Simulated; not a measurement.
Geometry optimisation: input, command and trajectory.

```yaml
crystal:
  lattice:
    - [3.8452363499, 2.2200482418, 2.5798955651]
    - [-3.8452363499, 2.2200482418, 2.5798955651]
    - [0.0, -4.4400964835, 2.5798955651]
  atoms:
    - { symbol: Si, position: [0.7178918943, 0.2821081057, 0.5] }
    - { symbol: Si, position: [0.5, 0.7178918943, 0.2821081057] }
    - { symbol: Si, position: [0.2821081057, 0.5, 0.7178918943] }
    - { symbol: O, position: [0.3055525266, 0.6944474734, 0.5] }
    - { symbol: O, position: [0.5, 0.3055525266, 0.6944474734] }
    - { symbol: O, position: [0.6944474734, 0.5, 0.3055525266] }
    - { symbol: O, position: [0.0, 0.327987284, 0.672012716] }
    - { symbol: O, position: [0.672012716, 0.0, 0.327987284] }
    - { symbol: O, position: [0.327987284, 0.672012716, 0.0] }
basis:
  ecutwfc: 500
kpoints:
  mp_grid: { grid: [6, 6, 6] }
hamiltonian:
  xc: r2scan
scf:
  occupations: { method: gaussian, width: 0.02 }
output:
  forces: true
  stress: true
  eigenvalues: true
relax:
  adjacent_minimum: "off"
  f_tol: 0.008
  max_steps: 50
  cell: { stress_tol: 0.08, p_target: 5.0 }
```

```bash
dft run input.yaml --threads 2 --pin off --max-ram 5120MiB --backend cpu --events-out ev --progress --plain --runs-dir out
```

All numbers below come from DFT r2SCAN, scalar-relativistic, plane waves, PAW.

Of 6 frames 5 are shown, positions in Å and forces in eV/Å; the SCF threshold varies from step to step. Steps run on the plane waves of an earlier cell, with a Pulay correction in the pressure. The basis is chosen afresh for the last frame, the zero of the energies, and at times for earlier ones too; energy and pressure can step there, also at an unchanged geometry. Where two frames share a geometry here, they differ by under 2 meV/atom and 0.3 GPa. The relaxation lowers the enthalpy F + PV at the target pressure, so the free energy itself can rise.

```xyz
9
Lattice="3.8452 2.2200 2.5799 -3.8452 2.2200 2.5799 0.0000 -4.4401 2.5799" Properties=species:S:1:pos:R:3:forces:R:3 pbc="T T T" step=1 free_energy_over_end_meV_per_atom=11.13 pressure_GPa=10.69
Si    1.6757    0.0000    3.8698    0.1103    0.0000    0.0000
Si   -0.8378    1.4512    3.8698   -0.0552    0.0955    0.0000
Si   -0.8378   -1.4512    3.8698   -0.0552   -0.0955    0.0000
O    -1.4954    0.0000    3.8698   -0.7318    0.0000    0.0000
O     0.7477   -1.2950    3.8698    0.3659   -0.6337    0.0000
O     0.7477    1.2950    3.8698    0.3659    0.6337    0.0000
O    -1.2612   -2.2557    2.5799    0.2935   -0.5084    0.0000
O     2.5840    0.0356    2.5799    0.2935    0.5084    0.0000
O    -1.3229    2.2200    2.5799   -0.5870    0.0000    0.0000
9
Lattice="3.8498 2.2227 2.5985 -3.8498 2.2227 2.5985 0.0000 -4.4454 2.5985" Properties=species:S:1:pos:R:3:forces:R:3 pbc="T T T" step=2 free_energy_over_end_meV_per_atom=-0.11 pressure_GPa=7.90
Si    1.6836    0.0000    3.8978    0.0122    0.0000    0.0000
Si   -0.8418    1.4580    3.8978   -0.0061    0.0105    0.0000
Si   -0.8418   -1.4580    3.8978   -0.0061   -0.0105    0.0000
O    -1.5041    0.0000    3.8978   -0.4693    0.0000    0.0000
O     0.7521   -1.3026    3.8978    0.2346   -0.4064    0.0000
O     0.7521    1.3026    3.8978    0.2346    0.4064    0.0000
O    -1.2585   -2.2656    2.5985    0.1989   -0.3445    0.0000
O     2.5913    0.0429    2.5985    0.1989    0.3445    0.0000
O    -1.3328    2.2227    2.5985   -0.3978    0.0000    0.0000
9
Lattice="3.8418 2.2181 2.6248 -3.8418 2.2181 2.6248 0.0000 -4.4361 2.6248" Properties=species:S:1:pos:R:3:forces:R:3 pbc="T T T" step=3 free_energy_over_end_meV_per_atom=-6.99 pressure_GPa=4.69
Si    1.6920    0.0000    3.9372   -0.1173    0.0000    0.0000
Si   -0.8460    1.4653    3.9372    0.0586   -0.1016    0.0000
Si   -0.8460   -1.4653    3.9372    0.0586    0.1016    0.0000
O    -1.5183    0.0000    3.9372   -0.1011    0.0000    0.0000
O     0.7591   -1.3149    3.9372    0.0505   -0.0876    0.0000
O     0.7591    1.3149    3.9372    0.0505    0.0876    0.0000
O    -1.2456   -2.2787    2.6248    0.0735   -0.1273    0.0000
O     2.5962    0.0606    2.6248    0.0735    0.1273    0.0000
O    -1.3506    2.2181    2.6248   -0.1470    0.0000    0.0000
9
Lattice="3.8091 2.1992 2.6215 -3.8091 2.1992 2.6215 0.0000 -4.3984 2.6215" Properties=species:S:1:pos:R:3:forces:R:3 pbc="T T T" step=4 free_energy_over_end_meV_per_atom=0.23 pressure_GPa=4.94
Si    1.6842    0.0000    3.9323    0.2317    0.0000    0.0000
Si   -0.8421    1.4586    3.9323   -0.1159    0.2007    0.0000
Si   -0.8421   -1.4586    3.9323   -0.1159   -0.2007    0.0000
O    -1.5256    0.0000    3.9323    0.0110    0.0000    0.0000
O     0.7628   -1.3212    3.9323   -0.0055    0.0095    0.0000
O     0.7628    1.3212    3.9323   -0.0055   -0.0095    0.0000
O    -1.2150   -2.2940    2.6215   -0.0421    0.0729    0.0000
O     2.5942    0.0948    2.6215   -0.0421   -0.0729    0.0000
O    -1.3792    2.1992    2.6215    0.0842    0.0000    0.0000
9
Lattice="3.8056 2.1972 2.6267 -3.8056 2.1972 2.6267 0.0000 -4.3943 2.6267" Properties=species:S:1:pos:R:3:forces:R:3 pbc="T T T" step=6 free_energy_over_end_meV_per_atom=0.00 pressure_GPa=4.98
Si    1.6874    0.0000    3.9401   -0.0054    0.0000    0.0000
Si   -0.8437    1.4613    3.9401    0.0027   -0.0047    0.0000
Si   -0.8437   -1.4613    3.9401    0.0027    0.0047    0.0000
O    -1.5241    0.0000    3.9401   -0.0037    0.0000    0.0000
O     0.7621   -1.3199    3.9401    0.0019   -0.0032    0.0000
O     0.7621    1.3199    3.9401    0.0019    0.0032    0.0000
O    -1.2154   -2.2892    2.6267   -0.0013    0.0022    0.0000
O     2.5902    0.0920    2.6267   -0.0013   -0.0022    0.0000
O    -1.3748    2.1972    2.6267    0.0025    0.0000    0.0000
```

Time: 110 s on 2 threads of Arm Neoverse V2, with other jobs on the host, peak memory 0.62 GiB.